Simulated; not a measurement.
# Several inputs for VPPbO6

Cell: a COD entry, atoms as given.

```cif
data_VPPbO6
_symmetry_space_group_name_H-M 'P2_1/c'
_symmetry_Int_Tables_number 14
_cell_length_a 5.5016
_cell_length_b 9.8959
_cell_length_c 8.5094
_cell_angle_alpha 90.000
_cell_angle_beta 90.473
_cell_angle_gamma 90.000
loop_
_atom_site_label
_atom_site_type_symbol
_atom_site_symmetry_multiplicity
_atom_site_Wyckoff_symbol
_atom_site_fract_x
_atom_site_fract_y
_atom_site_fract_z
V V 4 e 0.3366 0.5884 0.4117
P P 4 e 0.6626 0.3889 0.2146
Pb Pb 4 e 0.8579 0.6823 0.0719
O13 O 4 e 0.0810 0.6297 0.3310
O17 O 4 e 0.6920 0.5709 0.5250
O21 O 4 e 0.5190 0.5246 0.2266
O25 O 4 e 0.8820 0.4226 0.1150
O29 O 4 e 0.2560 0.6639 0.6210
O33 O 4 e 0.4990 0.7804 0.3620
```

One atom of each set is listed.

Reference run. Computed with an electronic-structure code: DFT, PBE, plane waves and PAW, scalar-relativistic, 420 eV cutoff, Γ-centred 4×2×3 k-points, Fermi–Dirac smearing 0.02 eV.

It gives V_zz (10²¹ V/m²) Pb -10.81 (η 0.75), O29 9.18 (η 0.65), V -7.92 (η 0.73), among others. Each of these runs changes the input as listed (caps on SCF iterations aside):

A. kpoints.mp_grid.grid: [4, 2, 3] → [1, 1, 1]
B. hamiltonian.hubbard: not typed → {sites: [{species: V, l: d, u_eff: 4.0}], double_counting: amf}

(1) How does each run end, and how far do the gradients move?

## Answers

(1) 

```
run    Pb V_zz (η)  O29 V_zz (η)    V V_zz (η)  largest change of a gradient tensor, all atoms                                                                                           note
  A   10.81 (0.90)   8.93 (0.67)  -8.10 (0.70)                                            2.10  converged; mesh coarser than the reference's; on Pb the largest value lies along another axis
  B  -10.88 (0.73)   9.24 (0.66)  -8.49 (0.73)                                            1.17                                                                                      converged
```

Run A moves them most, on Pb (V_zz from -10.81 to 10.81); against its own size the tensor moves most on O17 among sites above 0.3 (by 0.61, V_zz from 2.28 to 2.48).

On the reference run: The calculated pressure of 6 GPa (PBE) comes partly from the unrelaxed atoms: it is 3.4 GPa once they are relaxed in the same cell. The largest force is 1.0 eV/Å, so the atoms aren't at the calculated equilibrium and relaxing them would move these values. Spin–orbit coupling is left out, which by the program's warning shifts gradients at and beside heavy atoms such as Pb by some per cent, and by up to a factor of two.

Run times: 4 timed runs behind this (inputs of 36 atoms) took 4 s to 2 min of wall time each, on 4 threads of Arm Neoverse V2. Launch command: `dft run input.yaml --threads 4 --pin off --max-ram 8192MiB --backend cpu --events-out ev --progress --plain --runs-dir out`. The hosts were shared, and the program was a development build.
